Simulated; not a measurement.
Equation of state of Pb

```yaml
crystal:
  lattice:
    - [3.47159, 0.00000, 0.00000]
    - [-1.73580, 3.00649, 0.00000]
    - [0.00000, 0.00000, 5.99739]
  atoms:
    - { symbol: Pb, position: [0.33333, 0.66667, 0.25000] }
    - { symbol: Pb, position: [0.66667, 0.33333, 0.75000] }
```

The conventional cell has a = 3.472 Å, b = 3.472 Å, c = 5.997 Å, α = 90.00°, β = 90.00°, γ = 120.00°. Around Pb (atom 1) lie 12 Pb at 3.47 to 3.61 Å.

The cell is the one relaxed in the Materials Project (mp-20745), not relaxed further here; entries there can be hypothetical.

Spin–orbit coupling is left out, though it moves levels of the heavy atoms by tenths of an eV or more.

All numbers are computed: DFT, r2SCAN, all-electron LAPW, scalar-relativistic; DFT, r2SCAN, PAW with the program's default frozen-core files, scalar-relativistic.

For LAPW: a Γ-centred 14×14×7 k mesh, Fermi–Dirac smearing of 0.03 eV, basis error target 0.25 meV/atom, no spin polarisation. PAW takes a cutoff of 500 eV at this cell (files made with PBE, cores remade for this functional). The runs share mesh, smearing and spin set-up. Plane-wave (PAW) pressures include the program's estimate of the Pulay term.

The cell above is scaled evenly, with fractional coordinates and shape held.

```tsv
V/V(cell)	V (Å³/atom)	P, LAPW (GPa)	P, PAW (GPa)
0.9405	29.436	2.94	2.93
0.9800	30.672	0.85	0.84
1.0000	31.298	-0.06	-0.07
1.0200	31.924	-0.89	-0.90
1.0600	33.176	-2.30	-2.31
```

What do Birch–Murnaghan fits to the pressures give?

LAPW: V0 = 31.25 Å³/atom, B0 = 44 GPa, B0′ = 4.1; PAW: V0 = 31.25 Å³/atom, B0 = 44 GPa, B0′ = 4.1.

PAW's V0 lies -0.02 % from the all-electron value and its B0 0.1 %. With shape and internal coordinates held, B0 is an upper bound to the relaxed modulus.

Cost: 10 timed runs behind this (inputs of 2 atoms) took 14 to 63 s of wall time each (median 36 s), on one thread of Arm Neoverse V2. Launch command: `dft run input.yaml --threads 1 --pin off --max-ram 2048MiB --backend cpu --events-out ev --progress --plain --runs-dir out`. The hosts were shared, and the program was a development build.
